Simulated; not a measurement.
# SnS: a single point and what it writes

Aim: for SnS, a crystal from a database, its volume scaled a little, find whether it is a metal or has a gap, how the charge is shared and how far the cell is from equilibrium. The atoms and the cell stay fixed.

Method: DFT, r2SCAN, no spin polarisation, plane waves, PAW.

## (1) The system as given

The structure is orthorhombic, space group Pnma (No. 62). Conventional cell: a = 11.261 Å, b = 4.041 Å, c = 4.159 Å, α = 90.00°, β = 90.00°, γ = 90.00°. S (site symmetry m) has 3 Sn at 2.56 to 2.75 Å as nearest neighbours. Around Sn (site symmetry m) lie 3 S at 2.56 to 2.75 Å.

The coordinates stand in the input below.

It is a restart: the density comes from an earlier run on this cell.

## (2) The calculation

input.yaml reads:

```yaml
crystal:
  lattice:
    - [4.15882652, 0.0, 0.0]
    - [0.0, 11.26143049, 0.0]
    - [0.0, 0.0, 4.04127299]
  atoms:
    - { symbol: S, position: [0.481, 0.8499, 0.25] }
    - { symbol: S, position: [0.519, 0.1501, 0.75] }
    - { symbol: S, position: [0.981, 0.6501, 0.75] }
    - { symbol: S, position: [0.019, 0.3499, 0.25] }
    - { symbol: Sn, position: [0.0765, 0.1232, 0.25] }
    - { symbol: Sn, position: [0.9235, 0.8768, 0.75] }
    - { symbol: Sn, position: [0.5765, 0.3768, 0.75] }
    - { symbol: Sn, position: [0.4235, 0.6232, 0.25] }
  symmetry: { tolerance: 0.0003 }
kpoints:
  mp_grid: { grid: [6, 3, 6], shift: [0, 0, 0] }
  band_path:
    path:
      - [0.0, 0.0, 0.0]
      - [0.0, 0.5, 0.0]
      - [0.0, 0.5, 0.5]
      - [0.0, 0.0, 0.5]
      - [0.0, 0.0, 0.0]
      - [0.5, 0.0, 0.0]
      - [0.5, 0.5, 0.0]
      - [0.5, 0.5, 0.5]
      - [0.5, 0.0, 0.5]
      - [0.5, 0.0, 0.0]
      - [0.0, 0.5, 0.0]
    npoints: 6
magnetization:
  spin_polarized: false
scf:
  occupations: { method: fermi_dirac }
  lower_state_search: "off"
  max_iter: 200
hamiltonian:
  pseudopotentials: { kind: paw }
  xc: r2scan
basis:
  ecutwfc: 500
  fft_grid_basis: typed
output:
  forces: true
  stress: true
  eigenvalues: true
  bader: true
  populations: true
  elf: true
  write_potential: true
  volumetric_format: npy
  dos:
    e_range: [-12, 8]
    de: 0.05
    projected: { site_lists: { S: [S], Sn: [Sn] } }
checkpoint:
  read: saved_state
```

Q: Predict the outcome of this session. Wanted: largest force; pressure; gap; least direct gap; Bader charges.

The runs gave:

| quantity | value |
| --- | --- |
| largest force | 0.217 eV/Å on S |
| pressure | 1.7 GPa |
| formation energy (elements from separate runs) | -0.46 eV/atom |
| gap (mesh and path) | 0.69 eV, indirect |
| least direct gap | 1.10 eV |
| Bader charges | S -1.04, Sn +1.04 e |

The levels show a gap of 0.69 eV, with the least direct gap at 1.10 eV; within 0.7 eV of the edges the states project mainly on S p (55 %), Sn s (29 %) and Sn p (13 %) below and Sn p (64 %) above. Gaps from semilocal functionals tend to lie below the measured ones. Sn loses most charge (+1.04 e on average) and S gains most (-1.04 e). At 1.7 GPa the cell is compressed and would expand, and unequal principal stresses would change its shape. S feels the largest force, 0.22 eV/Å, so the positions are not relaxed.

A measured gap of SnS is 1.16 eV (indirect; 20 K; “Linear dichroism of the optical properties of SnS and SnSe van der Waals crystals”, 2024, arxiv:2409.17412); the calculated 0.69 eV misses it by -40.4 %. 2 values of this kind are on record (1.09 to 1.16 eV); this one was drawn at random. The calculation is for zero temperature, without spin-orbit coupling, at a pressure of 1.7 GPa, and reads a Kohn-Sham gap on the points sampled.

Caveats: the mesh misses a band edge that the path finds.

**Sources of the measured values.**

“Linear dichroism of the optical properties of SnS and SnSe van der Waals crystals”, 2024, arxiv:2409.17412 reports, for a bulk crystal of SnS at 20 K: band gap 1.16 eV (indirect).

Cost: the run behind this (8 atoms in its input) needed 2.3 min (wall time) on one thread (processor not recorded). The program was a development build.
